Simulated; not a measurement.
YN:

```
Y N
1.0
     0.00000    2.64799    2.64799
     2.64799    0.00000    2.64799
     2.64799    2.64799    0.00000
Y N
1 1
Cartesian
  0.0000 0.0000 0.0000
  1.3240 1.3240 1.3240
```

The cell comes from a database or a generator and needn't be the stable form of this composition.

Base run:

```yaml
Program: an electronic-structure code
Functional: HSE06 form with a typed share of exact exchange
Potentials_or_basis: built-in PAW
Cutoff: "420 eV (not typed: the program's choice for these potentials)"
k_mesh: 5 × 5 × 5
Occupations: fermi-dirac, width 0.05 eV
Spin: no spin polarisation
```

Its results: band gap on the k mesh 3.04 eV, indirect (least direct gap 3.34 eV); pressure -2.4 GPa.

Problem. After a change of settings the same cell gave: band gap on the k mesh 4.37 eV, indirect (least direct gap 4.76 eV); pressure -4.3 GPa. Which change was it?
A. share of exact exchange from 0.2 to 0.25
B. share of exact exchange from 0.2 to 0.05
C. share of exact exchange from 0.2 to 0.5
D. share of exact exchange from 0.2 to 0.4

Solution. C.

Caveats: odd divisions of the mesh miss points on the zone boundary, where band edges often lie, so the gap on the mesh can be too wide; the PAW data sets come from PBE, with cores solved anew for the run's functional, which leaves a small shift of forces and pressure; the thresholds are loose for stress.

Time and hardware: 8 timed runs behind this (inputs of 2 atoms) took 16 to 23 s of wall time each (median 16 s), on 2 threads of Intel Xeon at 2.7 GHz. Launch command: `dft run input.yaml --threads 2 --pin off --max-ram 5632MiB --backend cpu --events-out ev --progress --plain --runs-dir out`. The hosts were shared with other jobs. The program was a development build.
